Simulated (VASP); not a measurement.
Crystal: SnAu.

```
Sn Au
1.0
     4.36103    0.00000    0.00000
    -2.18051    3.77676    0.00000
     0.00000    0.00000    5.59400
Sn Au
2 2
Direct
  0.66667 0.33333 0.75000
  0.33333 0.66667 0.25000
  0.00000 0.00000 0.50000
  0.00000 0.00000 0.00000
```

The cell is a database's computed one.

| Quantity | Value |
| --- | --- |
| Program | VASP 6.6.1 |
| Task | relaxation of cell and atoms |
| Functional | PBEsol |
| Potentials or basis | VASP PAW PBE potentials, release 64 (Sn_d, Au) |
| Cutoff | 600 eV |
| k mesh | 6 × 6 × 4 |
| Occupations | gaussian, width 0.1 eV |
| Spin | no spin polarisation |

At the start: pressure -1.8 GPa; volume 23.03 Å³/atom.

Task: Where does the relaxation end?

Result: Over 9 steps the energy falls by 3.2 meV/atom and the volume is 22.51 Å³/atom (-2.3 %); space group P6_3/mmc (No. 194, to 0.05 Å).

The path:
```csv
step,energy change (eV),largest force (eV/Å),pressure (GPa),volume (Å³)
1,0.0000,0.0000,-1.78,92.14
2,-0.0056,0.0000,1.44,88.77
3,-0.0115,0.0000,0.01,90.14
4,-0.0115,0.0000,0.06,90.10
5,-0.0121,0.0000,0.06,90.07
6,-0.0128,0.0000,0.08,89.98
7,-0.0128,0.0000,0.08,89.97
8,-0.0128,0.0000,-0.13,90.18
9,-0.0128,0.0000,0.00,90.05
```

Final structure:
```yaml
crystal:
  lattice:
    - [4.30763, 0.00000, 0.00000]
    - [-2.15381, 3.73052, 0.00000]
    - [0.00000, 0.00000, 5.60394]
  atoms:
    - { symbol: Sn, position: [0.66667, 0.33333, 0.75000] }
    - { symbol: Sn, position: [0.33333, 0.66667, 0.25000] }
    - { symbol: Au, position: [0.00000, 0.00000, 0.50000] }
    - { symbol: Au, position: [0.00000, 0.00000, 0.00000] }
```

Caveat: the PAW data sets were made with another functional, which shifts forces and pressure a little.

Run time: the PBEsol cell relaxation behind this (4 atoms in its input) took 3.6 min of wall time on one MPI rank of Intel Xeon Platinum 8488C (Sapphire Rapids). The command was `mpirun -np 1 vasp_std > vasp.out`. The host was shared, so the time is rough.
